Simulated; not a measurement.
**NbIr₃ (Pm-3m): electronic heat capacity and spin susceptibility from the density of states**

Computed with DFT PBE, scalar-relativistic, plane waves, PAW.

Cutoff 420 eV; k points 12×12×12 on the computed 4-atom cell (Γ-centred); Gaussian smearing, width 0.10 eV; no spin polarisation.

Relaxed cell: Pm-3m, a = 3.921 Å, b = 3.921 Å, c = 3.921 Å, α = 90.00°, β = 90.00°, γ = 90.00°, 4 atoms in the primitive cell. Whether it is the stable form of this composition wasn't checked.

The density of states at the Fermi level is 1.351 states/eV in the cell of 4 atoms (1 formula unit; both spins, tetrahedra on a 18×18×18 mesh).

What Sommerfeld coefficient and Pauli susceptibility does this give?

Per formula unit N(E_F) = 1.351 states/eV. γ = (π²/3) k_B² N(E_F) N_A = 2.357 mJ/(mol K²) per state/eV, so γ = 3.2 mJ/(mol K²), a mole of formula units. χ_P = μ_B² N(E_F) N_A = 3.23×10⁻⁵ emu/mol per state/eV gives 4.4×10⁻⁵ emu/mol. This is the bare band result: a measured γ of the same phase is as a rule larger by a factor 1 + λ from phonons and spin fluctuations, the spin part of χ is larger by the Stoner factor, and a measured χ also holds orbital and core terms. N(E_F) at one energy is sensitive to the mesh where the density of states has sharp peaks.

Spin-orbit coupling is left out, which matters for the bands of heavy elements.

Cost: 1 run of about 0.56 core-minutes, on AMD EPYC 9R45 (Zen 5) (shared hosts).